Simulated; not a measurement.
**BeCo: squeezing one contact**

An exercise on one series of results from a longer session: the logs are not shown, and one member is left open.

Program: an electronic-structure code. Level of theory: DFT PBE, with the methods named in each step. These are calculated values, not measurements.

4 further runs of the same task are left out: 4 for a broken database entry. Runs told in other sessions of the task aren't counted.

### Starting point

The structure is cubic, space group Pm-3m (No. 221). The conventional cell has a = 2.606 Å, b = 2.606 Å, c = 2.606 Å, α = 90.00°, β = 90.00°, γ = 90.00°. Be (site symmetry m-3m) is surrounded by 8 Co at 2.26 Å. Co (site symmetry m-3m) has 8 Be at 2.26 Å in its first shell of neighbours.

As a file:

```
Be Co
1.0
     2.60600    0.00000    0.00000
     0.00000    2.60600    0.00000
     0.00000    0.00000    2.60600
Be Co
1 1
Cartesian
  0.0000 0.0000 0.0000
  1.3030 1.3030 1.3030
```

Atoms are numbered in the order of the input: Be1, Co2.

The first run:

Input file input.yaml:

```yaml
crystal:
  lattice:
    - [2.606, 0.0, 0.0]
    - [0.0, 2.606, 0.0]
    - [0.0, 0.0, 2.606]
  atoms:
    - { symbol: Be, position: [0.0, 0.0, 0.0] }
    - { symbol: Co, position: [0.5, 0.5, 0.5], spin: 2.0 }
magnetization:
  spin_polarized: true
kpoints:
  mp_grid: { grid: [11, 11, 11] }
scf:
  occupations: { method: fermi_dirac, width: 0.05 }
hamiltonian:
  xc: pbe
  pseudopotentials: { kind: all_electron, lapw: { basis_error: 0.001 } }
output:
  forces: true
  stress: true
  eigenvalues: true
  populations: true
```

Run with:

```console
> dft run input.yaml --threads 1 --pin off --max-ram 3072MiB --backend cpu --events-out ev --progress --plain --runs-dir out
```

Among the steps run: The bond as given, LAPW; Shortest bond scaled by 1, crystal datasets; Shortest bond scaled by 1.1, LAPW; Shortest bond scaled by 0.94, LAPW; Shortest bond scaled by 0.88, LAPW.

One table of the session follows, with a row left open; its other results are not shown here.

| method | length (Å) | F from the given length (eV/cell) | largest force (eV/Å) | moment Co2 (μB) |
| --- | --- | --- | --- | --- |
| LAPW | 1.986 | 0.290 | 2.253 | 0.43 |
| LAPW | 2.121 | ? | ? | ? |
| LAPW | 2.257 | 0.000 | 0.000 | 0.44 |
| LAPW | 2.483 | 0.198 | 1.817 | 0.44 |
| PAW | 1.986 | 0.289 | 2.252 | 0.41 |
| PAW | 2.121 | 0.069 | 1.040 | 0.42 |
| PAW | 2.257 | 0.000 | 0.000 | 0.43 |
| PAW | 2.483 | 0.198 | 1.817 | 0.41 |
| crystal datasets | 2.257 | – | 0.000 | 0.43 |

Estimate the missing values for LAPW, 2.121.

The run gave: F from the given length (eV/cell): 0.070; largest force (eV/Å): 1.040; moment Co2 (μB): 0.44.

To keep in mind: Warnings in the runs' records: crystal datasets made.

Time and hardware: 9 timed runs behind this (inputs of 2 atoms) took 9.1 s to 1.8 min of wall time each (median 28 s), on one thread of Arm Neoverse N1. The hosts were shared with other jobs. The program was a development build.
